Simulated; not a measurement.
# How much do the gradients of RbAlH₈N₄ depend on the method?

Cell: a Materials Project structure (computed, not necessarily an observed phase).

```cif
data_RbAlH8N4
_symmetry_space_group_name_H-M 'P4/n:1'
_symmetry_Int_Tables_number 85
_cell_length_a 7.6870
_cell_length_b 7.6870
_cell_length_c 5.1266
_cell_angle_alpha 90.000
_cell_angle_beta 90.000
_cell_angle_gamma 90.000
loop_
_atom_site_label
_atom_site_type_symbol
_atom_site_symmetry_multiplicity
_atom_site_Wyckoff_symbol
_atom_site_fract_x
_atom_site_fract_y
_atom_site_fract_z
Rb Rb 2 c 0.5000 0.0000 0.5766
Al Al 2 a 0.5000 0.5000 0.0000
H5 H 8 g 0.6663 0.2341 0.1716
H6 H 8 g 0.3787 0.3638 0.5937
N N 8 g 0.6664 0.5880 0.7671
```

One atom of each set is listed.

First run. Computed with an electronic-structure code: DFT, PBE, plane waves and PAW, scalar-relativistic, 420 eV cutoff, Γ-centred 4×4×6 k-points, Fermi–Dirac smearing 0.02 eV.

```
site  V_zz (10²¹ V/m²)     η
  Rb              1.43  0.00
  Al             -0.85  0.00
  H5              3.62  0.11
  H6              3.57  0.12
   N             -6.64  0.75
```

Second run. The same atoms and settings, except that the functional is r2SCAN and the cutoff is 500 eV.

Problem. Given the first result, estimate the second.

Solution. 

```csv
site,V_zz,η,change of V_zz
Rb,1.50,0.00,+0.07
Al,-0.86,0.00,-0.01
H5,3.58,0.12,-0.04
H6,3.54,0.12,-0.03
N,-6.94,0.76,-0.30
```

The largest change of V_zz is on N, from -6.64 to -6.94. In per cent, |V_zz| changes by +5 on Rb, +1 on Al, -1 on H, +4 on N (all sites that start above 0.5).

Without spin–orbit coupling (the program notes it for Rb) the gradients can shift by some per cent, and by up to a factor of two, as the program warns.
For the second run: The largest force is 0.3 eV/Å, so the atoms aren't at the calculated equilibrium and relaxing them would move these values. With these PAW files V_zz is typically within 2 to 3 % of all-electron values, but misses above 10 % occur on Al.

Cost: of two timed runs behind this (inputs of 28 atoms), the shorter took 45 s of wall time and the longer 86 s, on one thread of Arm Neoverse V1. Launch command: `dft run input.yaml --threads 1 --pin off --max-ram 2560MiB --backend cpu --events-out ev --progress --plain --runs-dir out`. The hosts were shared, and the program was a development build.
